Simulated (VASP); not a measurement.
A run of VASP 6.6.1 is set up as follows.

The input INCAR:

```
SYSTEM = LaTe
ALGO     = Normal         ! electronic algorithm
EDIFF    = 1E-6           ! SCF threshold, eV
ENCUT    = 520            ! plane-wave cutoff, eV
GGA      = PE             ! functional
ISIF     = 2              ! what is computed and relaxed
ISMEAR   = 0              ! smearing method
LASPH    = .True.         ! aspherical terms in the spheres
LCHARG   = .True.         ! write CHGCAR
LELF     = .True.         ! ELF
LREAL    = .False.        ! projectors in reciprocal space
LVHAR    = .True.       
LWAVE    = .False.        ! write WAVECAR
NBANDS   = 16             ! bands
NELM     = 80             ! most SCF steps
PREC     = Accurate       ! precision mode
SIGMA    = 0.012          ! smearing width, eV
```

File KPOINTS:

```
k-points
0
Gamma
  7 7 7
  0 0 0
```

The input POSCAR:

```
LaTe
1.0
    0.0000000000      3.2180000000      3.2180000000
    3.2180000000      0.0000000000      3.2180000000
    3.2180000000      3.2180000000      0.0000000000
La Te
1 1
Direct
    0.0000000000      0.0000000000      0.0000000000
    0.5000000000      0.5000000000      0.5000000000
```

Potentials or basis: VASP PAW PBE potentials, release 64 (La, Te).

Command:

```bash
$ cat potpaw_PBE.64/La/POTCAR potpaw_PBE.64/Te/POTCAR > POTCAR
$ mpirun -np 1 vasp_std > vasp.out
```

(1) Predict the pressure.

(2) Predict the band gap on the k mesh.

## Answers

(1) 1.3 GPa.

(2) none (metal or under the smearing width).

Time and hardware: the PBE single point behind this (2 atoms in its input) took 38 s on one MPI rank of Intel Xeon Platinum 8375C (Ice Lake). The host was shared with other jobs, which can slow a run.
